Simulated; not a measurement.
**Structures of InF₃: which is lowest?**

Plane-wave DFT with scalar-relativistic PAW potentials, cutoff 420 eV, Γ-centred meshes chosen by cell and gap, Gaussian smearing with energies taken to zero width. Every cell was relaxed (cell and atoms) in a run of its own, within the symmetry of its start. Functional: LDA.

Relaxed structures (starts from databases or built by putting these elements on another compound's sites):
A. R-3c, 8 atoms in the computed cell, a = 5.089 Å, c = 14.543 Å; sites (symmetry × multiplicity) In -3. × 6, F .2 × 18; start: database
B. Pm-3m, 4 atoms in the computed cell, a = 4.090 Å; sites (symmetry × multiplicity) In m-3m × 1, F 4/mm.m × 3; start: built

Q: Rank them by energy. Could pressure change the order?

A:
| structure | group | E − E(lowest) (meV/atom) | V (Å³/atom) | gap on mesh (eV) |
| --- | --- | --- | --- | --- |
| A | R-3c | 0.0 | 13.59 | 4.27 |
| B | Pm-3m | 31 | 17.10 | 3.99 |

A is lowest, 31 meV/atom under B. The lowest is also the densest of these, so pressure wouldn't bring one of the others in at first order. Other structures may lie lower than all of these, and vibrations aren't counted.

Cost: of two timed runs behind this (LDA cell relaxation; inputs of 4 to 8 atoms), the shorter took 4.2 s of wall time and the longer 21 s, on 1 to 2 threads of AMD EPYC (Zen 3) or Arm Neoverse V1. The hosts were shared, so the times are rough. The program was a development build.
